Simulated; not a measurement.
The following input was run with an electronic-structure code.

```yaml
crystal:
  lattice:
    - [9.0, 0.0, 0.0]
    - [0.0, 9.3, 0.0]
    - [0.0, 0.0, 3.5441910206]
  atoms:
    - { symbol: Ru, position: [0.5, 0.5, 0.0], spin: 1.5 }
    - { symbol: "N", position: [0.5, 0.5, 0.5], spin: 0.5 }
basis:
  ecutwfc: 420
kpoints:
  mp_grid: { grid: [1, 1, 18] }
hamiltonian:
  xc: pbe
scf:
  occupations: { method: gaussian, width: 0.05 }
output:
  forces: true
  stress: true
  eigenvalues: true
  populations: true
  write_density: true
  write_potential: true
  elf: true
  volumetric_format: npy
magnetization:
  spin_polarized: true
relax:
  adjacent_minimum: "off"
  f_tol: 0.01
  max_steps: 45
  cell: { fix: [a, b, alpha, beta, gamma], stress_tol: 0.03 }
```

Launched with
```bash
dft run input.yaml --threads 2 --pin off --max-ram 5120MiB --backend cpu --events-out ev --progress --plain --runs-dir out
```

Computed with an electronic-structure code, DFT PBE, scalar-relativistic, plane waves, PAW.

Part of what the program printed, abridged:

```
Pseudopotentials: kind: paw
Pseudopotential: Ru, paw, valence charge 16, recommended cutoff 420 eV (normal)
Pseudopotential: N, paw, valence charge 5, recommended cutoff 420 eV (normal)
Functional definition: PBE
Crystal: 2 atoms, lattice volume = 296.649 Å³
Basis set: ecut = 420 eV, 5807 PW (Γ), exchange–correlation on 128×128×48 points (8 copies of the dense FFT grid, shifted against one another)
Bands: 16, of which v1, the nominal top of the filled ones, is band 11 counted from 1 (10 counted from 0)
Symmetry: 8 space group operations
Space group: Pmmm (ITA 47), of the structure as read, at distance tolerance 6.7e-5 Å
Magnetic group: BNS 47.249 (UNI 347), of the structure as read, at distance tolerance 6.7e-5 Å
k-points: 10 of 18
Initial density: superposition of atomic densities (neutral atoms: chi_scale 0, normalization atom)
Starting moments: Σ|m| = 2 μB on 2 of 2 sites
Initial wavefunctions: pseudopotential atomic-orbital guess
Functional: x = pbe(κ = 0.804, μ = 0.21951497), c = pbe(β = 0.06672455)
SCF iter   1: F=—  HF=-6254.819229 eV  |F-HF|=—  |Δ(HF+E_count)|=         —  Δρ=1.85e-2 (↑1.84e-2 ↓1.85e-2) dr2=3.32e0  dr2_m=1.61e-1  M=1.849 μB ∫|m|=1.849 μB  β_m=0.30  ethr=3.10e-3  ⟨swp⟩=5.4  Hψ=1638  notcnv=0
Mixer restart at iter 1: flushing history
spin=Collinear: LDOS preconditioning applied to the charge; magnetization (m = ρ↑ − ρ↓) channel mixes plain (no charge-response kernel on spin).
SCF iter   2: F=—  HF=-6256.273689 eV  |F-HF|=—  |Δ(HF+E_count)|=    1.45e0  Δρ=1.19e-2 (↑1.16e-2 ↓1.19e-2) dr2=1.31e0  dr2_m=6.02e-2  M=1.787 μB ∫|m|=1.787 μB  β_m=0.54  ethr=3.10e-3  ⟨swp⟩=2.1  Hψ=707  notcnv=0  defer=15
SCF iter   3: F=—  HF=-6258.027024 eV  |F-HF|=—  |Δ(HF+E_count)|=    1.75e0  Δρ=5.98e-3 (↑5.98e-3 ↓4.51e-3) dr2=6.94e-2  dr2_m=4.07e-2  M=1.374 μB ∫|m|=1.374 μB  β_m=0.77  ethr=3.10e-3  ⟨swp⟩=3.0  Hψ=693  notcnv=0  defer=16
SCF iter   4: F=—  HF=-6258.286533 eV  |F-HF|=—  |Δ(HF+E_count)|=         —  Δρ=1.26e-2 (↑2.34e-3 ↓1.26e-2) dr2=1.07e-1  dr2_m=1.21e-1  M=1.049 μB ∫|m|=1.116 μB  β_m=1.00  ethr=3.30e-4  ⟨swp⟩=2.3  Hψ=679  notcnv=0  defer=18  κ⁻¹=1.2e-3(r=2)
SCF iter   5: F=—  HF=-6258.234180 eV  |F-HF|=—  |Δ(HF+E_count)|=   5.24e-2  Δρ=1.88e-3 (↑1.88e-3 ↓1.70e-3) dr2=4.31e-2  dr2_m=4.88e-4  M=1.053 μB ∫|m|=1.116 μB  β_m=0.77  ethr=2.38e-4  ⟨swp⟩=2.9  Hψ=649  notcnv=0  defer=18
SCF iter   6: F=—  HF=-6258.223666 eV  |F-HF|=—  |Δ(HF+E_count)|=   1.05e-2  Δρ=8.58e-4 (↑6.17e-4 ↓8.58e-4) dr2=2.42e-3  dr2_m=6.54e-4  M=0.973 μB ∫|m|=1.043 μB  β_m=0.70  ethr=2.05e-4  ⟨swp⟩=2.8  Hψ=753  notcnv=0  defer=20
SCF iter   7: F=—  HF=-6258.225200 eV  |F-HF|=—  |Δ(HF+E_count)|=   1.53e-3  Δρ=2.63e-4 (↑2.63e-4 ↓1.83e-4) dr2=2.71e-4  dr2_m=6.42e-5  M=0.981 μB ∫|m|=1.047 μB  β_m=0.84  ethr=1.15e-5  ⟨swp⟩=2.7  Hψ=609  notcnv=0  defer=20
SCF iter   8: F=—  HF=-6258.225682 eV  |F-HF|=—  |Δ(HF+E_count)|=   4.83e-4  Δρ=1.08e-4 (↑1.08e-4 ↓1.07e-4) dr2=1.89e-5  dr2_m=2.36e-5  M=0.972 μB ∫|m|=1.036 μB  β_m=0.92  ethr=1.29e-6  ⟨swp⟩=2.1  Hψ=499  notcnv=0  defer=20
SCF iter   9: F=—  HF=-6258.224745 eV  |F-HF|=—  |Δ(HF+E_count)|=   9.37e-4  Δρ=1.25e-4 (↑5.33e-5 ↓1.25e-4) dr2=1.98e-5  dr2_m=1.69e-5  M=0.962 μB ∫|m|=1.025 μB  β_m=0.96  ethr=8.98e-8  ⟨swp⟩=2.0  Hψ=572  notcnv=0  defer=20
SCF iter  10: F=—  HF=-6258.224830 eV  |F-HF|=—  |Δ(HF+E_count)|=   8.50e-5  Δρ=1.33e-4 (↑6.33e-5 ↓1.33e-4) dr2=1.48e-5  dr2_m=1.93e-5  M=0.942 μB ∫|m|=1.003 μB  β_m=0.40  ethr=8.98e-8  ⟨swp⟩=2.5  Hψ=599  notcnv=0  defer=20
SCF iter  11: F=—  HF=-6258.224893 eV  |F-HF|=—  |Δ(HF+E_count)|=   6.28e-5  Δρ=8.72e-5 (↑3.87e-5 ↓8.72e-5) dr2=8.32e-6  dr2_m=7.13e-6  M=0.928 μB ∫|m|=0.987 μB  β_m=0.41  ethr=7.03e-8  ⟨swp⟩=2.5  Hψ=606  notcnv=0  defer=20
SCF iter  12: F=—  HF=-6258.224947 eV  |F-HF|=—  |Δ(HF+E_count)|=   5.37e-5  Δρ=4.72e-5 (↑3.55e-5 ↓4.72e-5) dr2=2.84e-6  dr2_m=1.71e-6  M=0.912 μB ∫|m|=0.967 μB  β_m=0.93  ethr=3.96e-8  ⟨swp⟩=3.6  Hψ=803  notcnv=0  defer=20
SCF iter  13: F=—  HF=-6258.224949 eV  |F-HF|=—  |Δ(HF+E_count)|=   2.33e-6  Δρ=3.40e-5 (↑2.27e-5 ↓3.40e-5) dr2=1.91e-6  dr2_m=1.66e-6  M=0.906 μB ∫|m|=0.960 μB  β_m=0.97  ethr=1.35e-8  ⟨swp⟩=3.0  Hψ=672  notcnv=0  defer=20
SCF iter  14: F=—  HF=-6258.224946 eV  |F-HF|=—  |Δ(HF+E_count)|=   3.31e-6  Δρ=3.71e-5 (↑2.70e-5 ↓3.71e-5) dr2=2.03e-6  dr2_m=2.14e-6  M=0.914 μB ∫|m|=0.969 μB  β_m=0.71  ethr=9.07e-9  ⟨swp⟩=3.6  Hψ=728  notcnv=0  defer=20
SCF iter  15: F=—  HF=-6258.224950 eV  |F-HF|=—  |Δ(HF+E_count)|=   4.42e-6  Δρ=1.54e-5 (↑1.11e-5 ↓1.54e-5) dr2=3.33e-7  dr2_m=3.69e-7  M=0.911 μB ∫|m|=0.966 μB  β_m=0.85  ethr=9.07e-9  ⟨swp⟩=2.0  Hψ=539  notcnv=0  defer=20
SCF iter  16: F=—  HF=-6258.224951 eV  |F-HF|=—  |Δ(HF+E_count)|=   7.72e-7  Δρ=2.80e-6 (↑1.71e-6 ↓2.80e-6) dr2=8.71e-9  dr2_m=1.03e-8  M=0.909 μB ∫|m|=0.964 μB  β_m=0.93  ethr=1.59e-9  ⟨swp⟩=2.5  Hψ=556  notcnv=0  defer=20
SCF iter  17: F=—  HF=-6258.224951 eV  |F-HF|=—  |Δ(HF+E_count)|=   1.90e-8  Δρ=1.86e-6 (↑9.39e-7 ↓1.86e-6) dr2=6.46e-9  dr2_m=3.79e-9  M=0.909 μB ∫|m|=0.963 μB  β_m=0.96  ethr=4.15e-11  ⟨swp⟩=9.6  Hψ=2371  notcnv=0
SCF iter  18: F=-6258.224951 eV  HF=-6258.224951 eV  |F-HF|=1.05e-10  |Δ(HF+E_count)|=   3.77e-9  Δρ=3.71e-7 (↑3.08e-7 ↓3.71e-7) dr2=3.30e-10  dr2_m=2.09e-10  M=0.909 μB ∫|m|=0.963 μB  β_m=0.98  ethr=3.08e-11  ⟨swp⟩=8.0  Hψ=1806  notcnv=0
SCF iter  19: F=-6258.224951 eV  HF=-6258.224951 eV  |F-HF|=2.27e-11  |Δ(HF+E_count)|=  3.35e-10  Δρ=2.32e-7 (↑1.08e-7 ↓2.32e-7) dr2=5.72e-11  dr2_m=6.19e-11  M=0.909 μB ∫|m|=0.963 μB  ethr=1.57e-12  ⟨swp⟩=4.8  Hψ=1657  notcnv=0
SCF 1 converged in 19 iterations: F = -6258.224951 eV  dr2 = 5.72e-11
relax step   1: F+E_penalty+E_count = -6258.22495091 eV  Δ(F+E_penalty+E_count) = +0.000e0 eV  max|allowed force component| = 6.311e-30 eV/Å  Δτ_max = 0.0000 Å  P = +1.043 GPa  Ω = 296.649 Å³  fix = [a, b, alpha, beta, gamma]  reactions: a -0.009, b -0.007 GPa (19 SCF iters, dr2 threshold 1.00e-7 eV, accepted)
Crystal: 2 atoms, lattice volume = 301.630 Å³
Basis set: ecut = 420 eV, 5893 PW (Γ), exchange–correlation on 128×128×48 points (8 copies of the dense FFT grid, shifted against one another)
Initial density: handed on by an earlier stage of this run
Starting moments: Σ|m| = 2 μB on 2 of 2 sites; this step starts from the density that it was given
Initial wavefunctions: those handed on with the density
SCF iter   1: F=—  HF=-6258.268348 eV  |F-HF|=—  |Δ(HF+E_count)|=         —  Δρ=1.21e-3 (↑1.21e-3 ↓1.11e-3) dr2=8.80e-3  dr2_m=8.19e-4  M=0.926 μB ∫|m|=0.997 μB  β_m=0.30  ethr=3.93e-5  ⟨swp⟩=1.7  Hψ=1783  notcnv=0
spin=Collinear: LDOS preconditioning applied to the charge; magnetization (m = ρ↑ − ρ↓) channel mixes plain (no charge-response kernel on spin).
SCF iter   2: F=—  HF=-6258.277565 eV  |F-HF|=—  |Δ(HF+E_count)|=   9.22e-3  Δρ=7.63e-4 (↑7.43e-4 ↓7.63e-4) dr2=2.20e-3  dr2_m=7.63e-4  M=0.940 μB ∫|m|=1.012 μB  β_m=0.48  ethr=3.93e-5  ⟨swp⟩=2.2  Hψ=551  notcnv=0
SCF iter   3: F=—  HF=-6258.285597 eV  |F-HF|=—  |Δ(HF+E_count)|=   8.03e-3  Δρ=6.19e-4 (↑5.12e-4 ↓6.19e-4) dr2=1.67e-4  dr2_m=7.57e-4  M=0.981 μB ∫|m|=1.054 μB  β_m=0.74  ethr=1.05e-5  ⟨swp⟩=2.0  Hψ=560  notcnv=0
   ...
SCF iter  57: F=—  HF=-6258.292329 eV  |F-HF|=—  |Δ(HF+E_count)|=   3.78e-5  Δρ=6.20e-5 (↑6.20e-5 ↓4.64e-5) dr2=3.10e-5  dr2_m=8.33e-7  M=1.404 μB ∫|m|=1.517 μB  ethr=1.96e-8  ⟨swp⟩=2.6  Hψ=2070  notcnv=0
SCF iter  58: F=—  HF=-6258.292629 eV  |F-HF|=—  |Δ(HF+E_count)|=   3.00e-4  Δρ=6.74e-5 (↑6.74e-5 ↓6.70e-5) dr2=2.84e-5  dr2_m=4.31e-6  M=1.514 μB ∫|m|=1.636 μB  ethr=1.96e-8  ⟨swp⟩=4.3  Hψ=1661  notcnv=0
SCF iter  59: F=—  HF=-6258.292627 eV  |F-HF|=—  |Δ(HF+E_count)|=   1.51e-6  Δρ=3.31e-5 (↑3.26e-5 ↓3.31e-5) dr2=4.80e-6  dr2_m=1.32e-6  M=1.517 μB ∫|m|=1.639 μB  ethr=1.96e-8  ⟨swp⟩=2.6  Hψ=1311  notcnv=0
SCF iter  60: F=—  HF=-6258.292631 eV  |F-HF|=—  |Δ(HF+E_count)|=   3.52e-6  Δρ=8.57e-6 (↑7.45e-6 ↓8.57e-6) dr2=4.23e-7  dr2_m=5.48e-9  M=1.522 μB ∫|m|=1.645 μB  ethr=1.96e-8  ⟨swp⟩=2.6  Hψ=1290  notcnv=0
SCF iter  61: F=-6258.292631 eV  HF=-6258.292631 eV  |F-HF|=1.40e-8  |Δ(HF+E_count)|=   3.05e-8  Δρ=1.52e-6 (↑1.52e-6 ↓1.30e-6) dr2=1.75e-8  dr2_m=7.62e-10  M=1.523 μB ∫|m|=1.646 μB  ethr=9.52e-10  ⟨swp⟩=6.3  Hψ=1899  notcnv=0
SCF iter  62: F=-6258.292631 eV  HF=-6258.292631 eV  |F-HF|=1.40e-8  |Δ(HF+E_count)|=  6.37e-12  Δρ=1.52e-6 (↑1.52e-6 ↓1.30e-6) dr2=1.75e-8  dr2_m=7.62e-10  M=1.523 μB ∫|m|=1.646 μB  ethr=8.35e-11  ⟨swp⟩=5.6  Hψ=1886  notcnv=0
SCF 2 converged in 62 iterations: F = -6258.292631 eV  dr2 = 1.75e-8
relax step   2: F+E_penalty+E_count = -6258.29263061 eV  Δ(F+E_penalty+E_count) = -6.768e-2 eV  max|allowed force component| = 2.524e-29 eV/Å  Δτ_max = 0.0000 Å  P = +0.484 GPa  Ω = 301.630 Å³  energy of the carried Pulay correction = -1.067e-3 eV  fix = [a, b, alpha, beta, gamma]  reactions: a -0.014, b -0.011 GPa (62 SCF iters, dr2 threshold 2.00e-7 eV, accepted)
Crystal: 2 atoms, lattice volume = 306.041 Å³
Basis set: ecut = 420 eV, 5973 PW (Γ), exchange–correlation on 128×128×48 points (8 copies of the dense FFT grid, shifted against one another)
SCF iter   1: F=—  HF=-6258.295990 eV  |F-HF|=—  |Δ(HF+E_count)|=         —  Δρ=1.18e-3 (↑1.18e-3 ↓8.88e-4) dr2=7.67e-3  dr2_m=9.25e-4  M=1.553 μB ∫|m|=1.693 μB  β_m=0.30  ethr=3.39e-5  ⟨swp⟩=1.3  Hψ=1735  notcnv=0
spin=Collinear: Resta preconditioning applied to the charge; magnetization (m = ρ↑ − ρ↓) channel mixes plain (no charge-response kernel on spin).
SCF iter   2: F=—  HF=-6258.302648 eV  |F-HF|=—  |Δ(HF+E_count)|=   6.66e-3  Δρ=6.27e-4 (↑6.27e-4 ↓5.50e-4) dr2=1.37e-3  dr2_m=5.42e-4  M=1.556 μB ∫|m|=1.697 μB  β_m=0.42  ethr=3.39e-5  ⟨swp⟩=2.0  Hψ=461  notcnv=0
SCF iter   3: F=—  HF=-6258.306861 eV  |F-HF|=—  |Δ(HF+E_count)|=   4.21e-3  Δρ=2.49e-4 (↑2.43e-4 ↓2.49e-4) dr2=4.07e-5  dr2_m=1.48e-4  M=1.559 μB ∫|m|=1.702 μB  β_m=0.58  ethr=6.52e-6  ⟨swp⟩=2.0  Hψ=532  notcnv=0
SCF iter   4: F=—  HF=-6258.307496 eV  |F-HF|=—  |Δ(HF+E_count)|=   6.34e-4  Δρ=1.15e-4 (↑4.26e-5 ↓1.15e-4) dr2=2.96e-5  dr2_m=1.53e-5  M=1.564 μB ∫|m|=1.707 μB  β_m=0.61  ethr=1.94e-7  ⟨swp⟩=2.1  Hψ=547  notcnv=0
SCF iter   5: F=—  HF=-6258.307518 eV  |F-HF|=—  |Δ(HF+E_count)|=   2.19e-5  Δρ=3.17e-5 (↑2.02e-5 ↓3.17e-5) dr2=1.46e-6  dr2_m=1.26e-6  M=1.566 μB ∫|m|=1.710 μB  β_m=0.78  ethr=1.41e-7  ⟨swp⟩=2.0  Hψ=497  notcnv=0
SCF iter   6: F=—  HF=-6258.307524 eV  |F-HF|=—  |Δ(HF+E_count)|=   5.95e-6  Δρ=5.50e-6 (↑4.52e-6 ↓5.50e-6) dr2=2.04e-7  dr2_m=3.04e-8  M=1.567 μB ∫|m|=1.711 μB  β_m=0.89  ethr=6.94e-9  ⟨swp⟩=2.0  Hψ=524  notcnv=0
SCF iter   7: F=—  HF=-6258.307524 eV  |F-HF|=—  |Δ(HF+E_count)|=   3.45e-7  Δρ=1.48e-6 (↑1.48e-6 ↓1.29e-6) dr2=2.58e-9  dr2_m=4.39e-9  M=1.567 μB ∫|m|=1.711 μB  β_m=0.94  ethr=9.70e-10  ⟨swp⟩=2.1  Hψ=457  notcnv=0
SCF iter   8: F=-6258.307524 eV  HF=-6258.307524 eV  |F-HF|=2.24e-10  |Δ(HF+E_count)|=   4.05e-9  Δρ=4.78e-7 (↑4.78e-7 ↓2.80e-7) dr2=7.71e-10  dr2_m=2.55e-10  M=1.567 μB ∫|m|=1.711 μB  ethr=1.23e-11  ⟨swp⟩=5.0  Hψ=1639  notcnv=0
SCF 3 converged in 8 iterations: F = -6258.307524 eV  dr2 = 7.71e-10
relax step   3: F+E_penalty+E_count = -6258.30752402 eV  Δ(F+E_penalty+E_count) = -1.489e-2 eV  max|allowed force component| = 1.893e-29 eV/Å  Δτ_max = 0.0000 Å  P = -0.112 GPa  Ω = 306.041 Å³  energy of the carried Pulay correction = -1.999e-3 eV  fix = [a, b, alpha, beta, gamma]  reactions: a -0.017, b -0.014 GPa (8 SCF iters, dr2 threshold 2.00e-7 eV, accepted)
Crystal: 2 atoms, lattice volume = 305.282 Å³
Basis set: ecut = 420 eV, 5965 PW (Γ), exchange–correlation on 128×128×48 points (8 copies of the dense FFT grid, shifted against one another)
SCF iter   1: F=—  HF=-6258.307961 eV  |F-HF|=—  |Δ(HF+E_count)|=         —  Δρ=2.10e-4 (↑2.10e-4 ↓1.53e-4) dr2=3.20e-4  dr2_m=1.92e-5  M=1.564 μB ∫|m|=1.706 μB  β_m=0.65  ethr=1.53e-6  ⟨swp⟩=2.1  Hψ=1636  notcnv=0
spin=Collinear: Resta preconditioning applied to the charge; magnetization (m = ρ↑ − ρ↓) channel mixes plain (no charge-response kernel on spin).
SCF iter   2: F=—  HF=-6258.308368 eV  |F-HF|=—  |Δ(HF+E_count)|=   4.07e-4  Δρ=9.70e-5 (↑6.80e-5 ↓9.70e-5) dr2=5.01e-5  dr2_m=3.60e-6  M=1.564 μB ∫|m|=1.705 μB  β_m=0.41  ethr=1.53e-6  ⟨swp⟩=2.0  Hψ=451  notcnv=0
SCF iter   3: F=—  HF=-6258.308385 eV  |F-HF|=—  |Δ(HF+E_count)|=   1.73e-5  Δρ=4.83e-5 (↑3.19e-5 ↓4.83e-5) dr2=2.45e-6  dr2_m=3.49e-6  M=1.563 μB ∫|m|=1.704 μB  β_m=0.68  ethr=2.39e-7  ⟨swp⟩=2.0  Hψ=450  notcnv=0
SCF iter   4: F=—  HF=-6258.308441 eV  |F-HF|=—  |Δ(HF+E_count)|=   5.60e-5  Δρ=2.26e-5 (↑8.62e-6 ↓2.26e-5) dr2=2.48e-6  dr2_m=4.08e-7  M=1.562 μB ∫|m|=1.703 μB  β_m=0.84  ethr=1.17e-8  ⟨swp⟩=2.0  Hψ=534  notcnv=0
SCF iter   5: F=—  HF=-6258.308450 eV  |F-HF|=—  |Δ(HF+E_count)|=   8.91e-6  Δρ=7.87e-6 (↑7.43e-6 ↓7.87e-6) dr2=4.75e-7  dr2_m=5.49e-8  M=1.561 μB ∫|m|=1.702 μB  β_m=0.87  ethr=1.17e-8  ⟨swp⟩=2.0  Hψ=514  notcnv=0
SCF iter   6: F=—  HF=-6258.308451 eV  |F-HF|=—  |Δ(HF+E_count)|=   3.64e-7  Δρ=2.00e-6 (↑2.00e-6 ↓1.28e-6) dr2=2.28e-8  dr2_m=1.28e-9  M=1.561 μB ∫|m|=1.702 μB  β_m=0.91  ethr=2.26e-9  ⟨swp⟩=2.1  Hψ=469  notcnv=0
SCF iter   7: F=-6258.308451 eV  HF=-6258.308451 eV  |F-HF|=2.60e-8  |Δ(HF+E_count)|=   2.25e-8  Δρ=1.35e-6 (↑1.31e-6 ↓1.35e-6) dr2=2.89e-8  dr2_m=2.59e-11  M=1.561 μB ∫|m|=1.702 μB  ethr=1.09e-10  ⟨swp⟩=5.0  Hψ=1588  notcnv=0
SCF 4 converged in 7 iterations: F = -6258.308451 eV  dr2 = 2.89e-8
relax step   4: F+E_penalty+E_count = -6258.30845055 eV  Δ(F+E_penalty+E_count) = -9.265e-4 eV  max|allowed force component| = 6.311e-30 eV/Å  Δτ_max = 0.0000 Å  P = -0.015 GPa  Ω = 305.282 Å³  energy of the carried Pulay correction = -1.839e-3 eV  fix = [a, b, alpha, beta, gamma]  reactions: a -0.016, b -0.013 GPa (7 SCF iters, dr2 threshold 2.00e-7 eV, accepted)
Basis set: ecut = 420 eV, 5965 PW (Γ), exchange–correlation on 128×128×50 points (8 copies of the dense FFT grid, shifted against one another)
Initial wavefunctions: pseudopotential atomic-orbital guess (no wavefunctions were taken with the density)
SCF iter   1: F=—  HF=-6258.310436 eV  |F-HF|=—  |Δ(HF+E_count)|=         —  Δρ=4.34e-5 (↑4.18e-5 ↓4.34e-5) dr2=7.04e-6  dr2_m=9.52e-8  M=1.560 μB ∫|m|=1.701 μB  β_m=0.65  ethr=6.56e-8  ⟨swp⟩=3.6  Hψ=2677  notcnv=0
spin=Collinear: Resta preconditioning applied to the charge; magnetization (m = ρ↑ − ρ↓) channel mixes plain (no charge-response kernel on spin).
SCF iter   2: F=—  HF=-6258.310772 eV  |F-HF|=—  |Δ(HF+E_count)|=   3.36e-4  Δρ=2.21e-5 (↑2.21e-5 ↓2.20e-5) dr2=4.12e-6  dr2_m=2.01e-8  M=1.561 μB ∫|m|=1.701 μB  β_m=0.37  ethr=3.35e-8  ⟨swp⟩=2.0  Hψ=508  notcnv=0
SCF iter   3: F=—  HF=-6258.310772 eV  |F-HF|=—  |Δ(HF+E_count)|=   4.20e-7  Δρ=1.44e-5 (↑1.43e-5 ↓1.44e-5) dr2=4.62e-7  dr2_m=1.09e-8  M=1.561 μB ∫|m|=1.701 μB  β_m=0.69  ethr=1.96e-8  ⟨swp⟩=2.0  Hψ=408  notcnv=0
SCF iter   4: F=—  HF=-6258.310838 eV  |F-HF|=—  |Δ(HF+E_count)|=   6.57e-5  Δρ=3.48e-6 (↑3.48e-6 ↓2.86e-6) dr2=1.23e-7  dr2_m=2.78e-9  M=1.561 μB ∫|m|=1.701 μB  β_m=0.69  ethr=2.20e-9  ⟨swp⟩=2.4  Hψ=530  notcnv=0
SCF iter   5: F=—  HF=-6258.310839 eV  |F-HF|=—  |Δ(HF+E_count)|=   1.22e-6  Δρ=1.12e-6 (↑1.12e-6 ↓9.92e-7) dr2=1.25e-8  dr2_m=3.44e-10  M=1.561 μB ∫|m|=1.701 μB  β_m=0.81  ethr=5.87e-10  ⟨swp⟩=2.0  Hψ=486  notcnv=0
SCF iter   6: F=—  HF=-6258.310839 eV  |F-HF|=—  |Δ(HF+E_count)|=   1.06e-7  Δρ=2.29e-7 (↑1.60e-7 ↓2.29e-7) dr2=2.31e-10  dr2_m=6.41e-11  M=1.561 μB ∫|m|=1.701 μB  β_m=0.89  ethr=5.95e-11  ⟨swp⟩=2.0  Hψ=454  notcnv=0
SCF iter   7: F=—  HF=-6258.310841 eV  |F-HF|=—  |Δ(HF+E_count)|=   1.87e-6  Δρ=1.21e-7 (↑9.42e-8 ↓1.21e-7) dr2=4.57e-11  dr2_m=1.47e-11  M=1.561 μB ∫|m|=1.701 μB  β_m=0.94  ethr=1.10e-12  ⟨swp⟩=3.2  Hψ=664  notcnv=0
SCF iter   8: F=—  HF=-6258.310841 eV  |F-HF|=—  |Δ(HF+E_count)|=   1.13e-9  Δρ=4.07e-8 (↑3.09e-8 ↓4.07e-8) dr2=1.62e-11  dr2_m=5.78e-13  M=1.561 μB ∫|m|=1.701 μB  β_m=0.95  ethr=1.00e-12  ⟨swp⟩=2.0  Hψ=424  notcnv=0
SCF iter   9: F=—  HF=-6258.310841 eV  |F-HF|=—  |Δ(HF+E_count)|=  5.46e-12  Δρ=1.44e-8 (↑1.24e-8 ↓1.44e-8) dr2=2.09e-12  dr2_m=4.60e-14  M=1.561 μB ∫|m|=1.701 μB  β_m=0.98  ethr=1.00e-12  ⟨swp⟩=1.6  Hψ=342  notcnv=0
SCF iter  10: F=-6258.310841 eV  HF=-6258.310841 eV  |F-HF|=2.73e-12  |Δ(HF+E_count)|=  8.19e-12  Δρ=2.52e-9 (↑2.52e-9 ↓2.46e-9) dr2=4.73e-14  dr2_m=4.50e-15  M=1.561 μB ∫|m|=1.701 μB  ethr=1.00e-12  ⟨swp⟩=4.0  Hψ=1261  notcnv=0
SCF 5 converged in 10 iterations: F = -6258.310841 eV  dr2 = 4.73e-14
WARN: The output density's exchange-correlation potential varies sharply where the density is thin. Do not read a vacuum level from v_tot or v_xc, or from such a field of the output density. On a cell that repeats whose density bears no net charge and no dipole along the vacuum's axis use v_es (v_loc + v_h of the components); under efield.dipole_correction with no amplitude use v_es + v_field, which holds any external_charges[].barrier, or the levels of the report's work_function block, which leave it out; under a non-zero efield.amplitude the vacuum is tilted and has no level; on a cell that repeats and bears such a dipole with no correction it is tilted too, and efield.dipole_correction wi ...
SCF converged after 10 iterations
Magnetization: 1.5607 μB (11.2804 up, 9.7196 down)
Absolute magnetization: 1.7025 μB (∫|ρ↑−ρ↓|, with the PAW one-centre terms)
Spin contamination: 0.0098 ħ² per cell (⟨S²⟩ above its minimum at these occupations)
Per-site moments (μB) at R_I (Å): [(0.72187933, 0.75226278), (-0.04681984, 0.75226278)]
Free energy (F): -6258.310841 eV
Harris-Foulkes:  -6258.310841 eV  (|F-HF|=2.73e-12)
Internal energy: -6258.309070 eV  (E = F + TS)
E sigma→0 (E₀):  -6258.309955 eV
Entropy (-TS):   -0.001771 eV (-0.886 meV/atom)
Fermi energy:    -3.290569 eV
--- Per-component energies (eV) ---
  E_band       = -525.714389
  E_kinetic    = 637.829416
  E_local      = -5891.257664  (includes V_loc(G=0)·N_el)
  E_nonlocal   = 392.784148
  E_hartree    = 2441.968139
  E_xc         = -244.830046
  E_vxc        = -307.376742  (∫ρ·V_xc dr)
  E_paw        = -3588.659566  (= ΣΔE_a)
  E_vpaw       = -241.629760  (= ΣTr[D̂ρ^β])
  E_aug_tail   = -0.000069  (compensation charges beyond the density's cutoff)
  E_ewald      = -6.143428
  E_smearing   = -0.001771  (= −TS)
--- Forces (eV/Å), atoms counted from 1 ---
  atom   1  Ru     0.00000000     0.00000000     0.00000000
  atom   2  N      0.00000000     0.00000000     0.00000000
--- Stress (GPa, compression-positive) ---
       -0.010381       0.000000       0.000000
        0.000000      -0.007977       0.000000
        0.000000       0.000000       0.010678
  P = ⅓ Tr σ = -0.0026 GPa (-0.026 kbar)
--- Band table (eV; the first three rows and the last of 20) ---
  k-point 0 ↑: bands = ["-76.3755", "-46.7437", "-46.2992", "-46.2991", "-17.8391", "-5.3227", "-5.1487", "-5.1482", "-4.9318", "-4.9317", "-4.5669", "-4.5451", "-4.4761", "0.6706", "1.2866", "1.3556"]
  k-point 1 ↑: bands = ["-76.3755", "-46.7445", "-46.2991", "-46.2990", "-17.7959", "-5.6098", "-5.6095", "-5.3201", "-5.0737", "-4.5420", "-4.4275", "-4.4272", "-4.1420", "0.7323", "1.3147", "1.3832"]
  k-point 2 ↑: bands = ["-76.3755", "-46.7469", "-46.2988", "-46.2987", "-17.6682", "-6.1139", "-6.1136", "-5.7900", "-5.3127", "-4.5332", "-3.8929", "-3.7957", "-3.7952", "0.8923", "1.3971", "1.4639"]
  k-point 9 ↓: bands = ["-75.5227", "-46.2112", "-45.1954", "-45.1954", "-15.8736", "-10.1568", "-7.6280", "-7.6278", "-3.8916", "-3.0453", "-2.1281", "0.2586", "0.2589", "2.7194", "2.7435", "2.9929"]
--- Relaxed structure (4 steps of the walk, 4 accepted, 1 SCFs on fresh bases) ---
  F+E_penalty+E_count = -6258.31084082 eV   max|allowed force component| = 3.155e-29 eV/Å   (the final SCF, on the basis selected at the relaxed cell)
  cell:  # Å, volume = 305.2819 Å³
    - [9.0, 0.0, 0.0]
    - [0.0, 9.3, 0.0]
    - [0.0, 0.0, 3.64733469]
  atoms:
    - { symbol: Ru, position: [0.5, 0.5, 0.0] }
    - { symbol: N, position: [0.5, 0.5, 0.49999999] }
--- Löwdin populations: 2 sites ---
  site symbol q [e]    m [muB]
     0     Ru     15.3191     1.5871
     1      N      5.6064    -0.0371
  spilling = 0.003550 (of n_electrons = 21.000000)
```

The relaxation met its thresholds.

It took 48 s on 2 threads of Arm Neoverse V1, with other jobs on the host, peak memory 0.58 GiB.